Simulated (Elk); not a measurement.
**Bi2Se3 (Paraguanajuatite) in Elk: the effect of functional**

Crystal: Bi2Se3 (Paraguanajuatite).

```
Bi Se
1.0
     2.07150    1.19598    9.54533
    -2.07150    1.19598    9.54533
     0.00000   -2.39196    9.54533
Bi Se
2 3
Cartesian
  0.0000 0.0000 17.1587
  0.0000 0.0000 11.4773
  0.0000 0.0000 22.5738
  0.0000 0.0000 6.0622
  0.0000 0.0000 0.0000
```

Alike in all runs:

| Property | Result |
| --- | --- |
| Program | Elk 11.2.3 (patched build) |
| Task | band structure |
| Potentials or basis | APW+lo |
| rgkmax | 8 |
| k mesh | 8 × 8 × 8 |
| Occupations | fermi-dirac, width 0.05 eV |
| Spin | no spin polarisation |

Question: One run gave: gap on the mesh 0.21 eV. Which functional did it use?
A. PBE
B. PBEsol
C. LDA
D. TB-mBJ

Answer: A.

| functional | gap on the mesh (eV) |
| --- | --- |
| PBEsol | 0.14 |
| LDA | 0.09 |
| PBE | 0.21 |
| TB-mBJ | 0.70 |

Caveats: spin-orbit coupling is left out, which as a rule narrows the gap of such compounds by several tenths of an eV; some core charge leaks from the spheres; this is a model potential without an energy functional, so only levels have meaning (some runs).

Wall time of the runs with 5 atoms in the input: LDA band structure, 1.8 min; PBE band structure, 2 min; PBEsol band structure, 2 min; TB-mBJ band structure, 31 min. They ran on 8 threads of Arm Neoverse V1. Launch command: `OMP_NUM_THREADS=8 elk`. The times give a sense of scale, and aren't a controlled comparison. The hosts were shared, so the times are rough.
